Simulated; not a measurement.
Crystal: SiO2.

```xyz
12
Lattice="5.0691 0.0000 0.0000 -2.5345 4.3899 0.0000 0.0000 0.0000 8.5585" Properties=species:S:1:pos:R:3 pbc="T T T"
Si    0.0000    2.9266    3.7411
Si    0.0000    2.9266    0.5381
Si    2.5345    1.4633    4.8174
Si    2.5345    1.4633    8.0204
O     2.1354    0.0000    0.0000
O     0.0000    2.9266    2.1396
O     2.5345    1.4633    6.4189
O    -1.4668    2.5406    4.2792
O     1.4668    2.5406    0.0000
O     2.9337    0.0000    4.2792
O     1.0677    1.8493    4.2792
O    -1.0677    1.8493    0.0000
```

The cell comes from a database or a generator and needn't be the stable form of this composition.

Base run:

| Item | Value |
| --- | --- |
| Program | unnamed code |
| Functional | LDA |
| Potentials or basis | all-electron LAPW, scalar-relativistic |
| Cutoff | 518 eV |
| Density cutoff | 2073 eV |
| Basis error allowed | 0.002 eV/atom |
| k mesh | 6 × 6 × 3 |
| Occupations | fermi-dirac, width 0.05 eV |
| Spin | no spin polarisation |

Its results: band gap on the k mesh 5.41 eV, indirect (least direct gap 5.43 eV); pressure -1.3 GPa; largest force 0.049 eV/Å.

Question: The run is repeated on the same cell with these changes: functional from LDA to r2SCAN. What comes out?

Answer: Band gap on the k mesh 6.21 eV, indirect (least direct gap 6.22 eV); pressure 0.1 GPa; largest force 0.034 eV/Å.

r2SCAN gives the wider gap, since meta-GGAs in the generalised Kohn-Sham scheme recover part of the derivative discontinuity.

A k mesh can miss the band edges.

Not every run made on this cell is shown here.

Wall times with 12 atoms in the input: r2SCAN band structure, 33 s; LDA band structure, 34 s. They ran on 8 threads of AMD EPYC 9R45 (Zen 5). Launch command: `dft run input.yaml --threads 8 --pin off --max-ram 24576MiB --backend cpu --events-out ev --progress --plain --runs-dir out`. This isn't a like-for-like benchmark. The hosts were shared with other jobs. The program was a development build.
